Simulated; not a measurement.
**Molecular dynamics of AlHO2**

input.yaml

```yaml
accuracy: low
crystal:
  lattice:
    - [0.0, 2.838018, 4.385998]
    - [9.38707, 0.0, 4.385998]
    - [9.38707, 2.838018, 0.0]
  atoms:
    - { symbol: Al, position: [0.1719766, 0.2786078, 0.0780233] }
    - { symbol: Al, position: [0.7213922, 0.3280234, 0.5286078] }
    - { symbol: Al, position: [0.3280234, 0.2213922, 0.4219766] }
    - { symbol: Al, position: [0.7786078, 0.1719767, 0.9713922] }
    - { symbol: H, position: [0.8742566, 0.2151198, 0.3757434] }
    - { symbol: H, position: [0.2848802, 0.1257434, 0.9651198] }
    - { symbol: H, position: [0.6257434, 0.2848802, 0.1242566] }
    - { symbol: H, position: [0.2151198, 0.3742566, 0.5348802] }
    - { symbol: O, position: [0.1736523, 0.621383, 0.0763477] }
    - { symbol: O, position: [0.378617, 0.3263477, 0.871383] }
    - { symbol: O, position: [0.3263477, 0.878617, 0.4236523] }
    - { symbol: O, position: [0.121383, 0.1736523, 0.628617] }
    - { symbol: O, position: [0.9997558, 0.3044183, 0.2502442] }
    - { symbol: O, position: [0.1955817, 0.0002442, 0.0544183] }
    - { symbol: O, position: [0.5002442, 0.1955817, 0.2497558] }
    - { symbol: O, position: [0.3044183, 0.4997558, 0.4455817] }
    - { symbol: Al, position: [0.6719767, 0.7786078, 0.5780234] }
    - { symbol: Al, position: [0.2213922, 0.8280233, 0.0286078] }
    - { symbol: Al, position: [0.8280233, 0.7213922, 0.9219766] }
    - { symbol: Al, position: [0.2786078, 0.6719767, 0.4713922] }
    - { symbol: H, position: [0.3742566, 0.7151198, 0.8757434] }
    - { symbol: H, position: [0.7848802, 0.6257434, 0.4651198] }
    - { symbol: H, position: [0.1257434, 0.7848802, 0.6242566] }
    - { symbol: H, position: [0.7151198, 0.8742566, 0.0348802] }
    - { symbol: O, position: [0.6736523, 0.121383, 0.5763477] }
    - { symbol: O, position: [0.878617, 0.8263477, 0.371383] }
    - { symbol: O, position: [0.8263477, 0.378617, 0.9236523] }
    - { symbol: O, position: [0.621383, 0.6736523, 0.128617] }
    - { symbol: O, position: [0.4997558, 0.8044183, 0.7502442] }
    - { symbol: O, position: [0.6955817, 0.5002442, 0.5544183] }
    - { symbol: O, position: [0.0002442, 0.6955817, 0.7497558] }
    - { symbol: O, position: [0.8044183, 0.9997558, 0.9455817] }
basis:
  ecutwfc: 420.0
kpoints:
  mp_grid: { grid: [2, 2, 2] }
hamiltonian:
  xc: pbe
  dispersion: d3bj
scf:
  occupations: { method: fermi_dirac, width: 0.05 }
  lower_state_search: "off"
md:
  timestep: 0.5
  n_steps: 60
  ensemble: nvt_langevin
  temperature: 1200.0
  initial_velocities: maxwell_boltzmann
  seed: 806865
  friction: 0.02
```

Run as:

```bash
$ dft run input.yaml --threads 1 --pin off --max-ram 3072MiB --backend cpu --events-out ev --progress --plain --runs-dir out
```

It starts from an unrelaxed structure (largest force component 0.28 eV/Å).

Output, in part (step lines):

```
md step     0: t =     0.00 fs  T =  1162.5 K  F+E_penalty+E_count = -13544.36465087 eV  E_kin = 4.808472 eV  (7 SCF iters)
[... lines left out ...]
```

The steps, from the saved trajectory:

```csv
time (fs),T (K),potential energy less start (eV)
0.0,1162,0.000
1.0,1146,0.219
2.0,1088,0.679
3.0,1063,0.981
4.0,982,1.293
5.0,869,1.735
6.0,831,2.119
7.0,774,2.398
8.0,757,2.596
9.0,703,2.852
10.0,652,3.142
11.0,602,3.304
12.0,652,3.240
13.0,696,3.281
14.0,683,3.531
15.0,622,3.811
16.0,618,4.087
17.0,589,4.334
18.0,561,4.498
19.0,597,4.569
20.0,587,4.594
21.0,675,4.554
22.0,736,4.427
23.0,780,4.239
24.0,802,4.095
25.0,775,4.049
26.0,801,4.073
27.0,740,4.064
28.0,793,4.055
29.0,725,4.148
30.0,710,4.311
```

The run went to its last step. The mean temperature of the second half is 42 % below the set value. A run of 0.03 ps of so small a system gives no equilibrium averages. Limits of this set-up: coarse k mesh, low accuracy level.

Mean squared displacements from the first frame to the last, about the centre of mass: Al 0.02 Å², H 0.04 Å², O 0.03 Å².

Last frame:

```xyz
32
Lattice="0.0000 2.8380 4.3860 9.3871 0.0000 4.3860 9.3871 2.8380 0.0000" Properties=species:S:1:pos:R:3
Al 3.430 0.682 1.830
Al 8.172 3.595 4.649
Al 6.044 1.936 2.259
Al 10.711 5.005 4.158
H 5.726 3.455 4.906
H 10.343 3.774 1.940
H 3.661 2.073 4.001
H 8.635 2.207 2.487
O 6.713 0.580 3.497
O 11.189 3.603 2.986
O 12.284 2.071 5.202
O 7.528 2.054 1.163
O 5.205 3.344 5.824
O 0.537 0.637 0.990
O 4.037 2.270 3.103
O 8.989 2.164 3.394
Al 12.712 3.580 6.516
Al 8.080 0.797 4.601
Al 15.328 4.876 6.862
Al 10.806 2.185 4.190
H 15.116 3.561 4.656
H 10.307 3.516 6.165
H 13.431 2.201 3.937
H 8.577 2.243 6.864
O 6.425 3.471 3.540
O 11.282 3.581 7.547
O 12.098 4.846 5.278
O 7.400 2.163 5.606
O 14.562 3.512 5.587
O 9.895 3.390 5.243
O 13.507 2.151 3.031
O 18.311 5.198 7.859
```

Time of the run: 6.7 min on 1 thread of Arm Neoverse V2, with other jobs on the host, peak memory 0.65 GiB.
